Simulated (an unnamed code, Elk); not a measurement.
## Spin–orbit splittings in Rh

```
CELL_PARAMETERS angstrom
0.00000 1.90299 1.90299
1.90299 0.00000 1.90299
1.90299 1.90299 0.00000
ATOMIC_POSITIONS crystal
Rh 0.00000 0.00000 0.00000
```

The cell is the one relaxed in the Materials Project (mp-74), not relaxed further here; entries there can be hypothetical.

Spin polarisation is left out, and whether a magnetic state lies lower isn't shown here.

Methods: DFT, PBE, all-electron APW+lo, Dirac cores, scalar-relativistic bands (Elk 11.2.3 with local patches); DFT, PBE, all-electron APW+lo, Dirac cores, scalar-relativistic bands with second-variational spin-orbit coupling (Elk 11.2.3 with local patches).

The runs use a Γ-centred 13×13×13 k mesh, Fermi–Dirac smearing of 0.0272 eV, R·Kmax = 8 on the mean sphere radius, lmax = 10, no spin polarisation; the unnamed code's LAPW agrees with Elk's plain run of this crystal in finding no gap (where the two part, Elk's levels and gaps are left out).

Levels between -8 and 5 eV, each run counted from its own valence-band top where it has a gap, else its Fermi level. Scalar levels are listed once for both spins; with the coupling every spinor state is counted. Levels near the edges of the range can cross them.

Q: At Γ (0.000, 0.000, 0.000) the scalar-relativistic levels are -7.95, -3.06 (×3), -0.97 (×2). What are they with spin–orbit coupling?

A: -7.96 (×2), -3.17 (×4), -2.92 (×2), -0.96 (×4).

Q: At X (0.500, 0.000, 0.500) the scalar-relativistic levels are -6.30, -5.92, 0.55, 1.00 (×2), 3.27. What are they with spin–orbit coupling?

A: -6.31 (×2), -5.94 (×2), 0.51 (×2), 0.88 (×2), 1.13 (×2), 3.26 (×2).

Q: At W (0.500, 0.250, 0.750) the scalar-relativistic levels are -5.00, -3.79 (×2), -1.19, 1.00. What are they with spin–orbit coupling?

A: -5.02 (×2), -3.83 (×2), -3.77 (×2), -1.19 (×2), 0.99 (×2).

Wall-clock: unnamed code, 10 s, on one thread (processor not recorded). Time covers all that its run computed. The unnamed code was a development build.
